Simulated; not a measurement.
## Substitutions in C

Method: DFT r2SCAN, scalar-relativistic, plane waves, PAW. (500 eV cutoff, 18×18×6 k-mesh, Gaussian smearing of 0.10 eV, no spin polarisation)

Starting point, cell and atoms relaxed:

```cif
data_structure
_symmetry_space_group_name_H-M 'P 1'
_symmetry_Int_Tables_number 1
_cell_length_a 2.4558
_cell_length_b 2.4558
_cell_length_c 7.0364
_cell_angle_alpha 90.000
_cell_angle_beta 90.000
_cell_angle_gamma 120.000
_cell_volume 36.75
loop_
_atom_site_label
_atom_site_type_symbol
_atom_site_fract_x
_atom_site_fract_y
_atom_site_fract_z
_atom_site_occupancy
C1 C 0.00000 0.00000 0.25000 1
C2 C 0.00000 0.00000 0.75000 1
C3 C 0.33333 0.66667 0.25000 1
C4 C 0.66667 0.33333 0.75000 1
```

Each substitution replaces an element on all its sites; cell and atoms are then relaxed within the symmetry of the start. The crystals needn't be the stable forms of their compositions. Lengths are those of the primitive cell. Mesh and smearing follow each crystal's size and gap, and all runs are without spin polarisation.

Energies of formation count from the elements' standard states in the same functional (gases as molecules, bromine and mercury as crystals, carbon as graphite, phosphorus as black phosphorus), at zero temperature and without zero-point motion.

Spin-orbit coupling is left out, which matters for the bands and energies of heavy elements.

```
change formula V (Å³/atom) a (Å) b (Å) c (Å) gap (eV) space group  ΔH_f (eV/atom)
  none C         9.19  2.456  2.456  7.036     metal P6_3/mmc (194)           0.001
  C→Pb Pb        38.71  5.377  5.377  6.184     metal P6_3/mmc (194)           0.328
   C→B        B         7.91  2.990  2.990  4.085     metal P6_3/mmc (194)           0.929
  C→Ge Ge        28.35  4.036  4.036  8.037     metal P6_3/mmc (194)           0.625
  C→Sn Sn        33.42  5.038  5.038  6.081     metal P6_3/mmc (194)           0.395
```

Cost: 10 of the runs behind this took 1.6 s to 8.7 min of wall time each (median 21 s), on 1 to 8 threads of Arm Neoverse N1 or Arm Neoverse V1 (where recorded). Launch command of the longest: `dft run input.yaml --threads 1 --pin off --max-ram 2560MiB --backend cpu --events-out ev --progress --plain --runs-dir out`. Some hosts were shared, and the program was a development build.
